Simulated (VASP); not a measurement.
Set up this calculation in VASP 6.6.1, as the native input.

```
Task                   : single point
Functional             : PBEsol
Potentials or basis    : VASP PAW PBE potentials, release 64 (Hf_pv, S)
Cutoff                 : 520 eV
k mesh                 : 18 × 18 × 14
Occupations            : gaussian, width 0.15 eV
Spin                   : no spin polarisation
Dipole correction      : no
Further INCAR settings : ALGO = Fast; EDIFF = 1e-07; NBANDS = 15
```

The structure of HfS lies in POSCAR:

```
HfS
1.0
    3.3851959966      0.0000000000      0.0000000000
   -1.6925979983      2.9316657298      0.0000000000
    0.0000000000      0.0000000000      3.4292359600
Hf S
1 1
Direct
    0.0000000000      0.0000000000      0.0000000000
    0.6666666667      0.3333333333      0.5000000000
```

The cell comes from a database or a generator and needn't be the stable form of this composition.

These files were run (other wordings do the same):

INCAR

```
SYSTEM = HfS
  PREC = Accurate
  ENCUT = 520
  EDIFF = 1E-7
  ISMEAR = 0
  SIGMA = 0.15
  LREAL = .False.
  LASPH = .True.
  NELM = 100
  ALGO = Fast
  ISIF = 2
  LWAVE = .False.
  LCHARG = .False.
  GGA = PS
  NBANDS = 15
```

KPOINTS

```
regular mesh
0
Gamma
  18 18 14
  0 0 0
```

Potentials or basis: VASP PAW PBE potentials, release 64 (Hf_pv, S).

Command:

```bash
$ cat potpaw_PBE.64/Hf_pv/POTCAR potpaw_PBE.64/S/POTCAR > POTCAR
$ mpirun -np 1 vasp_std > vasp.out
```

Results of the run:

```yaml
Pressure: -4.0 GPa
Band_gap_on_the_k_mesh: none (metal or under the smearing width)
```

Caveat: the PAW data sets were made with another functional, which shifts forces and pressure a little.

Wall time 120 s on 1 thread of AMD EPYC 9R14 (Zen 4), with other jobs on the host, peak memory 0.24 GiB.
